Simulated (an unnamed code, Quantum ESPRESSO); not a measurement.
## KI (Pm-3m): third-order response: A second program

unnamed code; DFT LDA, scalar-relativistic, plane waves, norm-conserving pseudopotentials of its library (PseudoDojo's, some remade).

The same cell goes through another code at the same cutoff. The files are of one family, but the unnamed code's library holds files of its own making for some heavy elements, so those for I may differ. Its k mesh is centred on Γ.

Input file input.yaml:

```yaml
crystal:
  lattice:
    - [4.1210035843, 0.0, 0.0]
    - [0.0, 4.1210035843, 0.0]
    - [0.0, 0.0, 4.1210035843]
  atoms:
    - { symbol: K, position: [0.0, 0.0, 0.0] }
    - { symbol: I, position: [0.5, 0.5, 0.5] }
kpoints:
  mp_grid: { grid: [6, 6, 6] }
hamiltonian:
  xc: lda
  pseudopotentials: { kind: nc, accuracy: standard }
scf:
  occupations: { method: fixed }
output:
  eigenvalues: true
basis:
  ecutwfc: 979.61
phonons:
  method: dfpt
  dielectric: true
  rigid_motions: translations
  raman: true
```

Run with:

```sh
> dft run input.yaml --threads 2 --pin off --max-ram 4096MiB --backend cpu --events-out ev --progress --plain --runs-dir out
```

**Question.** What does this run give for the lowest optical zone centre mode and infrared spectrum?

2 atoms give 3 optical modes at Γ; symmetry groups them and decides which can show, and 1 distinct line is stronger than 1 % of the strongest. The crystal has an inversion centre, so only odd (u) modes absorb infrared light.

Numbers from this step:

```yaml
sum_rule_residual_before_enforcement: 7.27e-4 eV/Å²
miss_of_the_charge_sum_rule: 7.37e-4 e
estimated_error_of_the_dielectric_tensor: 0.01019
estimated_error_of_the_born_charges: 0.009949 e
highest_optical_zone_centre_mode_no_lo_to_term: 87.97 cm⁻¹
lowest_optical_zone_centre_mode: 87.97 cm⁻¹
mean_high_frequency_dielectric_constant: 3.580
largest_born_charge_in_size_third_of_the_trace: 1.226 e
mean_static_dielectric_constant: 8.151
highest_mode_moved_by_the_lo_to_term: 132.8 cm⁻¹
```

Transverse modes. Lines of the infrared spectrum (strongest = 100):

| position (cm⁻¹) | label | IR intensity ((D/Å)²/amu), degenerate modes summed, relative |
| --- | --- | --- |
| 88 | T1u | 100 |

The log warns that the force constants on this k mesh are to be taken as unconverged.

Cost of the run (unnamed code, DFPT phonons and Raman tensors, LDA, KI, 2 atoms, k-mesh 6×6×6, cutoff 979.6 eV): 89 s of wall time on 2 threads of Intel Xeon Platinum 8375C at 2.90GHz (Ice Lake), shared host.

[Host names and launcher messages were left out of these logs when they were recorded.]

[Logs are printed without paths, hosts, clocks, repeated set-up lines and the standing remarks that a program may print on its own settings, such as how far it seeks lower states.]

[Hosts, paths, dates, database ids (printed as entryN), source tags and the programs' standing remarks are cut or masked in the printed files.]

[This study's Quantum ESPRESSO runs used a patched development version (8.0dev).]
